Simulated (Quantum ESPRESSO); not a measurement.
**AgAu: equation of state with PBEsol**

The system is AgAu.

```
CELL_PARAMETERS angstrom
1.45759 0.84154 4.73064
-1.45759 0.84154 4.73064
0.00000 -1.68308 4.73064
ATOMIC_POSITIONS crystal
Au 0.50000 0.50000 0.50000
Ag 0.00000 0.00000 0.00000
```

The cell comes from a database or a generator and needn't be the stable form of this composition.

```json
{
  "Program": "Quantum ESPRESSO 7.5",
  "Task": "equation of state",
  "Functional": "PBEsol",
  "Potentials or basis": "GBRV 1.5 PBEsol",
  "Cutoff": "762 eV",
  "Density cutoff": "6095 eV",
  "k mesh": "11 × 11 × 11",
  "Occupations": "fermi-dirac, width 0.05 eV",
  "Spin": "no spin polarisation",
  "Mixing beta": "0.5",
  "Most SCF iterations": "120",
  "SCF threshold": "4e-10 Ry"
}
```

* Equilibrium volume: 16.79 Å³/atom
* Bulk modulus at fixed shape and positions: 147 GPa
* Pressure derivative of the bulk modulus: 5.8

Energy against volume, from the lowest point:
| volume (Å³/atom) | energy (meV/atom) |
| --- | --- |
| 16.364 | 5.02 |
| 16.712 | 0.00 |
| 17.060 | 1.84 |
| 17.408 | 9.62 |
| 17.756 | 22.55 |
| 18.104 | 39.95 |
| 18.453 | 61.19 |

All runs of the series together: 6.3 min on 2 threads of Intel(R) Xeon(R) 6975P-C (Granite Rapids), on a shared host.

Caveat: the cell was scaled at fixed shape and fractional positions, which overstates the stiffness of a crystal with free parameters, most of all of layers and chains. Spin-orbit coupling is left out, which matters for the levels of Au.
